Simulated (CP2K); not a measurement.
# Sn (Fd-3m) in CP2K: a series of runs

Runs on Sn. Level: PBEsol. Tasks: single point, equation of state.

Program: CP2K 2026.2. These are calculated values, not measurements. Logs are shortened: lines on timing, memory, paths and dates and some standing lists are left out, and cuts for length are marked.

## (1) Starting point

The structure is cubic, space group Fd-3m (No. 227). Conventional cell: a = 6.467 Å, b = 6.467 Å, c = 6.467 Å, α = 90.00°, β = 90.00°, γ = 90.00°. Around Sn (site symmetry -43m) lie 4 Sn at 2.80 Å.

This isn't the form of Sn at room conditions, which is tetragonal (white tin).

## (2) Single point, PBEsol, 33.80 Å³/atom

Contents of sn_eos.inp:

```
&GLOBAL
  PROJECT sn_eos
  RUN_TYPE ENERGY_FORCE
  PRINT_LEVEL LOW
&END GLOBAL
&FORCE_EVAL
  METHOD QS
  STRESS_TENSOR ANALYTICAL
  &DFT
    BASIS_SET_FILE_NAME BASIS_MOLOPT_UZH
    POTENTIAL_FILE_NAME POTENTIAL_UZH
    &MGRID
      CUTOFF 450
      REL_CUTOFF 60
      NGRIDS 5
    &END MGRID
    &QS
      METHOD GPW
      EPS_DEFAULT 1.0E-9
    &END QS
    &KPOINTS
      SCHEME MONKHORST-PACK 7 7 7
      GAMMA_CENTERED T
      SYMMETRY T
      SYMMETRY_BACKEND SPGLIB
    &END KPOINTS
    &SCF
      SCF_GUESS ATOMIC
      EPS_SCF 1.0E-6
      MAX_SCF 100
      ADDED_MOS 10
      CHOLESKY OFF
      EPS_EIGVAL 1.0E-7
      &DIAGONALIZATION ON
        ALGORITHM STANDARD
      &END DIAGONALIZATION
      &MIXING ON
        METHOD BROYDEN_MIXING
        ALPHA 0.4
        BETA 1.5
        NBUFFER 8
      &END MIXING
      &SMEAR ON
        METHOD FERMI_DIRAC
        ELECTRONIC_TEMPERATURE [K] 300.557
      &END SMEAR
    &END SCF
    &XC
      &XC_FUNCTIONAL
        &GGA_X_PBE_SOL
        &END GGA_X_PBE_SOL
        &GGA_C_PBE_SOL
        &END GGA_C_PBE_SOL
      &END XC_FUNCTIONAL
    &END XC
    &PRINT
      &KPOINTS ON
      &END KPOINTS
      &MULLIKEN ON
      &END MULLIKEN
      &MO ON
        ENERGIES T
        OCCUPATION_NUMBERS T
        &EACH
          QS_SCF 0
        &END EACH
        ADD_LAST NUMERIC
      &END MO
    &END PRINT
  &END DFT
  &SUBSYS
    &CELL
      A 4.5726372396 0.0000000000 0.0000000000
      B 2.2863186198 3.9600200118 0.0000000000
      C 2.2863186198 1.3200066706 3.7335426719
      PERIODIC XYZ
    &END CELL
    &COORD
      SCALED
      Sn  0.7500000000 0.7500000000 0.7500000000
      Sn  0.5000000000 0.5000000000 0.5000000000
    &END COORD
    &KIND Sn
      BASIS_SET TZVP-MOLOPT-PBE-GTH-q4
      POTENTIAL GTH-PBE-q4
    &END KIND
    &PRINT
      &ATOMIC_COORDINATES ON
      &END ATOMIC_COORDINATES
      &CELL ON
      &END CELL
    &END PRINT
  &END SUBSYS
  &PRINT
    &FORCES ON
    &END FORCES
    &STRESS_TENSOR ON
    &END STRESS_TENSOR
  &END PRINT
&END FORCE_EVAL
```

Potentials or basis: POTENTIAL_UZH Sn GTH-PBE-q4; TZVP-MOLOPT-PBE-GTH basis.

Run with:

```sh
OMP_NUM_THREADS=1 cp2k.psmp -i sn_eos.inp -o sn_eos.out
```

sn_eos.out:

```text

 CP2K| version string:                                       CP2K version 2026.2
 CP2K| Input file name                                                sn_eos.inp

 GLOBAL| Force Environment number                                              1
 GLOBAL| Basis set file name                                    BASIS_MOLOPT_UZH
 GLOBAL| Potential file name                                       POTENTIAL_UZH
 GLOBAL| MM Potential file name                                     MM_POTENTIAL
 GLOBAL| Coordinate file name                                      __STD_INPUT__
 GLOBAL| Method name                                                        CP2K
 GLOBAL| Project name                                                     sn_eos
 GLOBAL| Run type                                                   ENERGY_FORCE
 GLOBAL| FFT library                                                       FFTW3
 GLOBAL| Diagonalization library                                       ScaLAPACK
 GLOBAL| Cholesky decomposition library                                ScaLAPACK
 GLOBAL| DGEMM library                                                      BLAS
 GLOBAL| Direct generalized diagonalization requested                          F
 GLOBAL| Matrix multiplication library                                 ScaLAPACK
 GLOBAL| Global print level                                                  LOW
 GLOBAL| Total number of message passing processes                             1
 GLOBAL| Number of threads for this process                                    1
 GLOBAL| CPU model name                                            AMD EPYC 7R32

 CELL| Volume [angstrom^3]:                                            67.606001
 CELL| Vector a [angstrom]:       4.573     0.000     0.000   |a| =     4.572637
 CELL| Vector b [angstrom]:       2.286     3.960     0.000   |b| =     4.572637
 CELL| Vector c [angstrom]:       2.286     1.320     3.734   |c| =     4.572637
 CELL| Angle (b,c), alpha [degree]:                                    60.000000
 CELL| Angle (a,c), beta  [degree]:                                    60.000000
 CELL| Angle (a,b), gamma [degree]:                                    60.000000
 CELL| Numerically orthorhombic:                                              NO
 CELL| Periodicity                                                           XYZ

 CELL_REF| Volume [angstrom^3]:                                        67.606001
 CELL_REF| Vector a [angstrom     4.573     0.000     0.000   |a| =     4.572637
 CELL_REF| Vector b [angstrom     2.286     3.960     0.000   |b| =     4.572637
 CELL_REF| Vector c [angstrom     2.286     1.320     3.734   |c| =     4.572637
 CELL_REF| Angle (b,c), alpha [degree]:                                60.000000
 CELL_REF| Angle (a,c), beta  [degree]:                                60.000000
 CELL_REF| Angle (a,b), gamma [degree]:                                60.000000
 CELL_REF| Numerically orthorhombic:                                          NO
 CELL_REF| Periodicity                                                       XYZ
[... 9 lines left out ...]
 TOTAL NUMBERS AND MAXIMUM NUMBERS

  Total number of            - Atomic kinds:                                   1
                             - Atoms:                                          2
                             - Shell sets:                                     2
                             - Shells:                                        14
                             - Primitive Cartesian functions:                  8
                             - Cartesian basis functions:                     36
                             - Spherical basis functions:                     34

  Maximum angular momentum of- Orbital basis functions:                        2
                             - Local part of the GTH pseudopotential:          0
                             - Non-local part of the GTH pseudopotential:      4

 MODULE QUICKSTEP: ATOMIC COORDINATES IN ANGSTROM

   Atom Kind Element         X             Y             Z       Z(eff)     Mass
      1    1 Sn   50      6.858956      3.960020      2.800157   4.0000 118.7100
      2    1 Sn   50      4.572637      2.640013      1.866771   4.0000 118.7100

 SCF PARAMETERS         Density guess:                                    ATOMIC
                        --------------------------------------------------------
                        max_scf:                                             100
[... 7 lines left out ...]
                        --------------------------------------------------------
                        level_shift [a.u.]:                             0.000000
                        added MOs                                        10    0
                        --------------------------------------------------------
                        Mixing method:                            BROYDEN_MIXING
[... 42 lines left out ...]
     7 Broy./Diag. 0.40E+00    1.1     0.00002142        -6.9628200848 -2.59E-03
     8 Broy./Diag. 0.40E+00    1.1     0.00006864        -6.9638297633 -1.01E-03
     9 Broy./Diag. 0.40E+00    1.1     0.00000502        -6.9640405050 -2.11E-04
    10 Broy./Diag. 0.40E+00    1.1     0.00000294        -6.9640774614 -3.70E-05
    11 Broy./Diag. 0.40E+00    1.1     0.00000163        -6.9640885014 -1.10E-05
    12 Broy./Diag. 0.40E+00    1.1     0.00000133        -6.9640900892 -1.59E-06
    13 Broy./Diag. 0.40E+00    1.1     0.00000013        -6.9640900083  8.09E-08

  *** SCF run converged in    13 steps ***

  Electronic density on regular grids:         -7.9999999998        0.0000000002
  Core density on regular grids:                7.9999999635       -0.0000000365
  Total charge density on r-space grids:       -0.0000000363
  Total charge density g-space grids:          -0.0000000363

  Overlap energy of the core charge distribution:               0.00000000753074
  Self energy of the core charge distribution:                -14.92071625911348
  Core Hamiltonian energy:                                      3.17634350836529
  Hartree energy:                                               6.84044401097193
  Exchange-correlation energy:                                 -2.06013416451144
  Electronic entropic energy:                                  -0.00002711158353
  Fermi energy:                                                 0.12572426139562

  Total energy:                                                -6.96409000833335
  Total energy (extrapolated to T->0):                         -6.96407645254158

 MO| EIGENVALUES AND OCCUPATION NUMBERS FOR K POINT 1
 MO|
 MO|  Index      Eigenvalue [a.u.]        Eigenvalue [eV]             Occupation
 MO|      1              -0.211259              -5.748644               2.000000
 MO|      2              -0.098134              -2.670350               2.000000
 MO|      3               0.085730               2.332830               2.000000
 MO|      4               0.085730               2.332830               2.000000
 MO|      5               0.126852               3.451818               0.468373
 MO|      6               0.248768               6.769330               0.000000
 MO|      7               0.248768               6.769332               0.000000
 MO|      8               0.405867              11.044190               0.000000
 MO|      9               0.441617              12.017010               0.000000
 MO|     10               0.499533              13.592978               0.000000
 MO|     11               0.499533              13.592981               0.000000
 MO|     12               0.526881              14.337159               0.000000
 MO|     13               0.604935              16.461111               0.000000
[... 261 lines left out ...]
 MO|      3               0.096609               2.628854               2.000000
 MO|      4               0.096609               2.628856               2.000000
 MO|      5               0.136836               3.723492               0.000017
 MO|      6               0.244864               6.663081               0.000000
 MO|      7               0.244864               6.663085               0.000000
 MO|      8               0.321557               8.750011               0.000000
 MO|      9               0.431246              11.734792               0.000000
 MO|     10               0.437418              11.902755               0.000000
 MO|     11               0.437418              11.902760               0.000000
 MO|     12               0.581040              15.810911               0.000000
 MO|     13               0.699745              19.041043               0.000000
 MO|     14               0.706645              19.228783               0.000000
 MO| Sum:                                                               8.000017
 MO| E(Fermi):            0.125724 a.u.          3.421131 eV

 [... the levels of further k-points ...]

 !-----------------------------------------------------------------------------!
                     Mulliken Population Analysis

 #  Atom  Element  Kind  Atomic population                           Net charge
       1     Sn       1          4.000000                              0.000000
       2     Sn       1          4.000000                              0.000000
 # Total charge                              8.000000                  0.000000

 !-----------------------------------------------------------------------------!

 ENERGY| Total FORCE_EVAL ( QS ) energy [hartree]             -6.964089862868973

 FORCES| Atomic forces [hartree/bohr]
 FORCES|   Atom     x               y               z               |f|
 FORCES|      1 -1.67322218E-11  1.28617386E-08  9.76070382E-09   1.61460812E-08
 FORCES|      2  1.67294136E-11 -1.28617469E-08 -9.76070278E-09   1.61460872E-08
 FORCES| Sum    -2.80827026E-15 -8.31408642E-15  1.04545642E-15
 FORCES| Total atomic force                                       8.83761246E-15

 STRESS| Analytical stress tensor [bar]
 STRESS|                        x                   y                   z
 STRESS|      x        3.80182427416E+04   3.92026173450E-03   6.94733060757E-04
 STRESS|      y        3.92026173450E-03   3.80174800334E+04   1.80796163758E-02
 STRESS|      z        6.94733060757E-04   1.80796163758E-02   3.80174476114E+04
 STRESS| 1/3 Trace                                             3.80177234622E+04
 STRESS| Determinant                                           5.49488138457E+13

 STRESS| Eigenvectors and eigenvalues of the analytical stress tensor [bar]
 STRESS|                        1                   2                   3
 STRESS| Eigenvalues   3.80174395382E+04   3.80174880857E+04   3.80182427626E+04
 STRESS|      x           0.001200480298     -0.005118573682      0.999986179430
 STRESS|      y          -0.407773399354      0.913068560462      0.005163203994
 STRESS|      z           0.913082369574      0.407773962018      0.000991097372
```

Run time: 17 s. Hardware: 1 thread of AMD EPYC 7R32 (Zen 2), shared host; peak memory 0.34 GiB.

What came out:

| Quantity | Value |
| --- | --- |
| Free energy | -189.5025 eV |
| Pressure | 3.8 GPa |
| Band gap on the k mesh | none (metal or under the smearing width) |

Caveat: the potentials were made for another functional, which shifts forces and pressure; the basis of atomic orbitals isn't converged, which shifts pressures, moduli and gaps.

## (3) Single point, PBEsol, 33.13 Å³/atom (volume scaled by 0.98)

Changes to sn_eos.inp since step 2:

```diff
@@ -11,2 +11,3 @@
     POTENTIAL_FILE_NAME POTENTIAL_UZH
+    WFN_RESTART_FILE_NAME previous-RESTART.kp
     &MGRID
@@ -27,3 +28,3 @@
     &SCF
-      SCF_GUESS ATOMIC
+      SCF_GUESS RESTART
       EPS_SCF 1.0E-6
@@ -72,5 +73,5 @@
     &CELL
-      A 4.5726372396 0.0000000000 0.0000000000
-      B 2.2863186198 3.9600200118 0.0000000000
-      C 2.2863186198 1.3200066706 3.7335426719
+      A 4.5419474744 0.0000000000 0.0000000000
+      B 2.2709737372 3.9334418955 0.0000000000
+      C 2.2709737372 1.3111472985 3.7084845835
       PERIODIC XYZ
```

Potentials or basis: POTENTIAL_UZH Sn GTH-PBE-q4; TZVP-MOLOPT-PBE-GTH basis.

Run with:

```sh
OMP_NUM_THREADS=1 cp2k.psmp -i sn_eos.inp -o sn_eos.out
```

It took 14 s on 1 thread of AMD EPYC 7R32 (Zen 2), shared host; peak memory 0.33 GiB.

It converged, with:

| Quantity | Value |
| --- | --- |
| Free energy | -189.4658 eV |
| Pressure | 4.9 GPa |
| Band gap on the k mesh | none (metal or under the smearing width) |

Caveat: the potentials were made for another functional, which shifts forces and pressure; the basis of atomic orbitals isn't converged, which shifts pressures, moduli and gaps.

## (4) Single point, PBEsol, 34.48 Å³/atom (volume scaled by 1.02)

Changes to sn_eos.inp since step 3:

```diff
@@ -73,5 +73,5 @@
     &CELL
-      A 4.5419474744 0.0000000000 0.0000000000
-      B 2.2709737372 3.9334418955 0.0000000000
-      C 2.2709737372 1.3111472985 3.7084845835
+      A 4.6029204880 0.0000000000 0.0000000000
+      B 2.3014602440 3.9862460742 0.0000000000
+      C 2.3014602440 1.3287486914 3.7582688406
       PERIODIC XYZ
```

Run with:

```sh
OMP_NUM_THREADS=1 cp2k.psmp -i sn_eos.inp -o sn_eos.out
```

Run time: 13 s. Hardware: 1 thread of AMD EPYC 7R32 (Zen 2), shared host; peak memory 0.33 GiB.

Results (log left out):

* Free energy: -189.5303 eV
* Pressure: 2.8 GPa
* Band gap on the k mesh: none (metal or under the smearing width)

Caveat: the potentials were made for another functional, which shifts forces and pressure; the basis of atomic orbitals isn't converged, which shifts pressures, moduli and gaps.

## (5) Single point, PBEsol, 32.45 Å³/atom (volume scaled by 0.96)

Changes to sn_eos.inp since step 4:

```diff
@@ -73,5 +73,5 @@
     &CELL
-      A 4.6029204880 0.0000000000 0.0000000000
-      B 2.3014602440 3.9862460742 0.0000000000
-      C 2.3014602440 1.3287486914 3.7582688406
+      A 4.5108372687 0.0000000000 0.0000000000
+      B 2.2554186344 3.9064996671 0.0000000000
+      C 2.2554186344 1.3021665557 3.6830832070
       PERIODIC XYZ
```

Run with:

```sh
OMP_NUM_THREADS=1 cp2k.psmp -i sn_eos.inp -o sn_eos.out
```

Wall time 20 s (1 thread of AMD EPYC 7R32 (Zen 2), shared host); peak memory 0.34 GiB.

It converged, with:

- Free energy: -189.4192 eV
- Pressure: 6.2 GPa
- Band gap on the k mesh: none (metal or under the smearing width)

Caveat: the potentials were made for another functional, which shifts forces and pressure; the basis of atomic orbitals isn't converged, which shifts pressures, moduli and gaps.

## (6) Single point, PBEsol, 35.16 Å³/atom (volume scaled by 1.04)

Changes to sn_eos.inp since step 5:

```diff
@@ -73,5 +73,5 @@
     &CELL
-      A 4.5108372687 0.0000000000 0.0000000000
-      B 2.2554186344 3.9064996671 0.0000000000
-      C 2.2554186344 1.3021665557 3.6830832070
+      A 4.6328104196 0.0000000000 0.0000000000
+      B 2.3164052098 4.0121315143 0.0000000000
+      C 2.3164052098 1.3373771714 3.7826738676
       PERIODIC XYZ
```

Potentials or basis: POTENTIAL_UZH Sn GTH-PBE-q4; TZVP-MOLOPT-PBE-GTH basis.

Run with:

```sh
OMP_NUM_THREADS=1 cp2k.psmp -i sn_eos.inp -o sn_eos.out
```

Run time: 18 s. Hardware: 1 thread of AMD EPYC 7R32 (Zen 2), shared host; peak memory 0.34 GiB.

It converged, with:

```
Free energy            : -189.5499 eV
Pressure               : 1.9 GPa
Band gap on the k mesh : none (metal or under the smearing width)
```

Caveat: the potentials were made for another functional, which shifts forces and pressure; the basis of atomic orbitals isn't converged, which shifts pressures, moduli and gaps.

## (7) Single point, PBEsol, 31.77 Å³/atom (volume scaled by 0.94)

Changes to sn_eos.inp since step 6:

```diff
@@ -73,5 +73,5 @@
     &CELL
-      A 4.6328104196 0.0000000000 0.0000000000
-      B 2.3164052098 4.0121315143 0.0000000000
-      C 2.3164052098 1.3373771714 3.7826738676
+      A 4.4792919201 0.0000000000 0.0000000000
+      B 2.2396459601 3.8791805938 0.0000000000
+      C 2.2396459601 1.2930601979 3.6573265377
       PERIODIC XYZ
```

Run with:

```sh
OMP_NUM_THREADS=1 cp2k.psmp -i sn_eos.inp -o sn_eos.out
```

It took 14 s on 1 thread of AMD EPYC 7R32 (Zen 2), shared host; peak memory 0.33 GiB.

Results (log left out):

```
Free energy            : -189.3616 eV
Pressure               : 7.5 GPa
Band gap on the k mesh : none (metal or under the smearing width)
```

Caveat: the potentials were made for another functional, which shifts forces and pressure; the basis of atomic orbitals isn't converged, which shifts pressures, moduli and gaps.

## (8) Single point, PBEsol, 35.83 Å³/atom (volume scaled by 1.06)

Changes to sn_eos.inp since step 7:

```diff
@@ -73,5 +73,5 @@
     &CELL
-      A 4.4792919201 0.0000000000 0.0000000000
-      B 2.2396459601 3.8791805938 0.0000000000
-      C 2.2396459601 1.2930601979 3.6573265377
+      A 4.6623195618 0.0000000000 0.0000000000
+      B 2.3311597809 4.0376871811 0.0000000000
+      C 2.3311597809 1.3458957270 3.8067679813
       PERIODIC XYZ
```

Run with:

```sh
OMP_NUM_THREADS=1 cp2k.psmp -i sn_eos.inp -o sn_eos.out
```

Run time: 20 s. Hardware: 1 thread of AMD EPYC 7R32 (Zen 2), shared host; peak memory 0.34 GiB.

Results (log left out):

| Property | Result |
| --- | --- |
| Free energy | -189.5621 eV |
| Pressure | 1.1 GPa |
| Band gap on the k mesh | none (metal or under the smearing width) |

Caveat: the potentials were made for another functional, which shifts forces and pressure; the basis of atomic orbitals isn't converged, which shifts pressures, moduli and gaps.

## (9) Equation of state, PBEsol

Potentials or basis: POTENTIAL_UZH Sn GTH-PBE-q4; TZVP-MOLOPT-PBE-GTH basis.

No new run: the results of the series are fitted here.

Results:

- Equilibrium volume: 36.79 Å³/atom (rough: see the caveat)
- Bulk modulus: 37 GPa (rough)

Energy against volume, from the lowest point:
| volume (Å³/atom) | energy (meV/atom) |
| --- | --- |
| 31.775 | 100.26 |
| 32.451 | 71.48 |
| 33.127 | 48.16 |
| 33.803 | 29.81 |
| 34.479 | 15.94 |
| 35.155 | 6.14 |
| 35.831 | 0.00 |

Caveat: the minimum lies near or beyond the end of the volumes run; the potentials were made for another functional, which shifts forces and pressure; the basis of atomic orbitals isn't converged, which shifts pressures, moduli and gaps.
